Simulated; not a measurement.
## Deforming YP

```xyz
2
Lattice="0.0000 2.8310 2.8310 2.8310 0.0000 2.8310 2.8310 2.8310 0.0000" Properties=species:S:1:pos:R:3 pbc="T T T"
Y     2.8310    2.8310    2.8310
P     0.0000    0.0000    0.0000
```

Atoms are numbered in the order listed.

The cell is COD entry 1537922, as deposited and not checked against the literature; nothing was relaxed.

The calculation used DFT, PBE, all-electron LAPW, scalar-relativistic.

Numerical set-up: a Γ-centred 11×11×11 k mesh, Fermi–Dirac smearing of 0.05 eV, basis error target 1 meV/atom, no spin polarisation.

The unchanged cell is at 0.37 GPa, so energy changes include a term −P ΔV where the volume moves.

In a metal, stresses and small energies carry noise from the k mesh.

x, y and z are the Cartesian axes of the cell as listed; fractional coordinates follow a strain, and an engineering shear is twice the off-diagonal strain component.

Question: One change gave: energy change +16 meV/atom; stress change (xx, yy, zz, yz, xz, xy) 5.24, 5.24, 1.21, 0.00, 0.00, 0.00 GPa, compression positive. Which change was it?
A. atom 1 (Y) moved by (0.1414, 0.1414, 0.0000) Å
B. x and y strained by +4 %, z held
C. x and y strained by -2 %, z held

Answer: C. For x and y strained by +4 %, z held: energy change +42 meV/atom; stress change (xx, yy, zz, yz, xz, xy) -7.27, -7.27, -2.26, 0.00, 0.00, 0.00 GPa, compression positive. For atom 1 (Y) moved by (0.1414, 0.1414, 0.0000) Å: energy change +49 meV/atom; stress change (xx, yy, zz, yz, xz, xy) 1.97, 1.97, -0.20, 0.00, 0.00, -0.72 GPa, compression positive; change of the force on Y1 (-0.698, -0.698, 0.000) eV/Å.

Question: What force constant does this one finite step give for Y1 along its displacement (all its periodic images move with it)?

Answer: k = −ΔF·u/|u|² = 4.93 eV/Å², so the force pulls the atom back.

Time and hardware: 4 timed runs behind this (inputs of 2 atoms) needed 21 to 56 s of wall time each, on one thread (processor not recorded). The program was a development build.
